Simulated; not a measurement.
InCu$_{2}$: course of a relaxation

These are results of an electronic-structure code, DFT PBEsol, scalar-relativistic, plane waves, PAW, not measurements. Settings: 420 eV cutoff, 12×12×8 k-mesh, Gaussian smearing of 0.10 eV, no spin polarisation.

What was changed: uniaxial strain along c, with a, b and atoms relaxed: +4.5 %.

Command:

```bash
dft run input.yaml --threads 1 --pin off --max-ram 2560MiB --backend cpu --events-out ev --progress --plain --runs-dir out
```

Input:

```yaml
crystal:
  lattice:
    - [4.343979774, 0.0, 0.0]
    - [-2.171989887, 3.7619968378, 0.0]
    - [0.0, 0.0, 5.4932412832]
  atoms:
    - { symbol: In, position: [0.3333333342, 0.6666666658, 0.75] }
    - { symbol: In, position: [0.6666666658, 0.3333333342, 0.25] }
    - { symbol: Cu, position: [0.3333333322, 0.6666666678, 0.25] }
    - { symbol: Cu, position: [0.6666666678, 0.3333333322, 0.75] }
    - { symbol: Cu, position: [0.0, 0.0, 0.0] }
    - { symbol: Cu, position: [0.0, 0.0, 0.5] }
basis:
  ecutwfc: 420
kpoints:
  mp_grid: { grid: [12, 12, 8] }
hamiltonian:
  xc: pbesol
scf:
  occupations: { method: gaussian, width: 0.1 }
output:
  forces: true
  stress: true
  eigenvalues: true
relax:
  adjacent_minimum: "off"
  f_tol: 0.008
  max_steps: 40
  cell: { stress_tol: 0.015, fix: [c, angles] }
```

F is the free energy. Steps run on the plane waves of an earlier cell, but the last one, and at times one on the way, on a freshly chosen basis, so a repeated geometry can differ a little in energy. The held parts of the cell keep their stress, so P needn't end at zero.

Steps:

```json
{"step": "1", "F − F(1) (eV)": "0.0000", "largest force component (eV/Å)": "0.000", "V (Å³/atom)": "14.962", "P (GPa)": "-1.73"}
{"step": "2", "F − F(1) (eV)": "-0.0011", "largest force component (eV/Å)": "0.000", "V (Å³/atom)": "15.045", "P (GPa)": "-2.37"}
{"step": "3", "F − F(1) (eV)": "-0.0011", "largest force component (eV/Å)": "0.000", "V (Å³/atom)": "15.047", "P (GPa)": "-2.39"}
{"step": "4", "F − F(1) (eV)": "-0.0014", "largest force component (eV/Å)": "0.000", "V (Å³/atom)": "15.047", "P (GPa)": "-2.39"}
```

Relaxed structure:

```cif
data_structure
_symmetry_space_group_name_H-M 'P 1'
_symmetry_Int_Tables_number 1
_cell_length_a 4.3563
_cell_length_b 4.3563
_cell_length_c 5.4932
_cell_angle_alpha 90.000
_cell_angle_beta 90.000
_cell_angle_gamma 120.000
_cell_volume 90.28
loop_
_atom_site_label
_atom_site_type_symbol
_atom_site_fract_x
_atom_site_fract_y
_atom_site_fract_z
_atom_site_occupancy
In1 In 0.33333 0.66667 0.75000 1
In2 In 0.66667 0.33333 0.25000 1
Cu1 Cu 0.33333 0.66667 0.25000 1
Cu2 Cu 0.66667 0.33333 0.75000 1
Cu3 Cu 0.00000 0.00000 0.00000 1
Cu4 Cu 0.00000 0.00000 0.50000 1
```

It takes space group P6_3/mmc (No. 194, hexagonal). The conventional cell has a = 4.356 Å, b = 4.356 Å, c = 5.493 Å, α = 90.00°, β = 90.00°, γ = 120.00°. Around In (site symmetry -6m2) lie 11 Cu at 2.52 to 2.87 Å. Cu (site symmetry -6m2) is surrounded by 5 In at 2.52 to 2.75 Å and 6 Cu at 2.87 Å. Cu (site symmetry -3m) has 8 Cu at 2.75 to 2.87 Å and 6 In at 2.87 Å as nearest neighbours.

The run converged. It took 4.5 min on 1 thread of Arm Neoverse V2 (shared host), peak memory 1 GiB.